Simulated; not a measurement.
**SiO2, one cell by several methods**

```
Si O
1.0
     4.18010   -0.06270   -0.06270
    -0.06270    4.18010   -0.06270
    -0.04002   -0.04002    2.66780
Si O
2 4
Direct
  0.00000 0.00000 0.00000
  0.50000 0.50000 0.50000
  0.30670 0.30670 0.00000
  0.19330 0.80670 0.50000
  0.69330 0.69330 0.00000
  0.80670 0.19330 0.50000
```

Atoms are numbered in the order listed.

The cell comes from COD entry 9001276, which wasn't checked; take it as a given geometry. The listed cell was then made from it by scaling, straining or moving an atom.

All numbers are computed: DFT, PBE, PAW with the program's default frozen-core files, scalar-relativistic; DFT, PBE, all-electron PAW with datasets made for the crystal, scalar-relativistic; DFT, PBE, all-electron LAPW, scalar-relativistic.

For PAW: a Γ-centred 6×6×9 k mesh, Fermi–Dirac smearing of 0.03 eV, cutoff 420 eV, no spin polarisation. The crystal-made all-electron datasets (AE datasets) take a cutoff of 560 eV at this cell. LAPW targets a basis error of 1 meV/atom. The runs share mesh, smearing and spin set-up. Plane-wave (PAW) pressures include the program's estimate of the Pulay term.

Stress and pressure are positive in compression.

The change that made this cell: equal xy, yz and zx engineering shear strains of -3 %.

```
             quantity     PAW  AE datasets    LAPW
       pressure (GPa)   11.85        11.82   11.82
      stress xx (GPa)   11.68        11.65   11.65
      stress zz (GPa)   12.19        12.16   12.16
      stress yz (GPa)    8.00         8.00    8.00
      stress xz (GPa)    8.00         8.00    8.00
      stress xy (GPa)    9.90         9.89    9.89
force on O3, y (eV/Å)  -0.263       -0.261  -0.261
force on O4, x (eV/Å)   0.094        0.093   0.093
        band gap (eV)   5.555        5.568   5.568
```

PAW's pressure differs from the LAPW value by +0.03 GPa.

Timing: 3 timed runs behind this (inputs of 6 atoms) needed 3.7 to 57 s of wall time each, on 2 threads of Arm Neoverse V1. Launch command: `dft run input.yaml --threads 2 --pin off --max-ram 6144MiB --backend cpu --events-out ev --progress --plain --runs-dir out`. The hosts were shared, so the times are rough. The program was a development build.
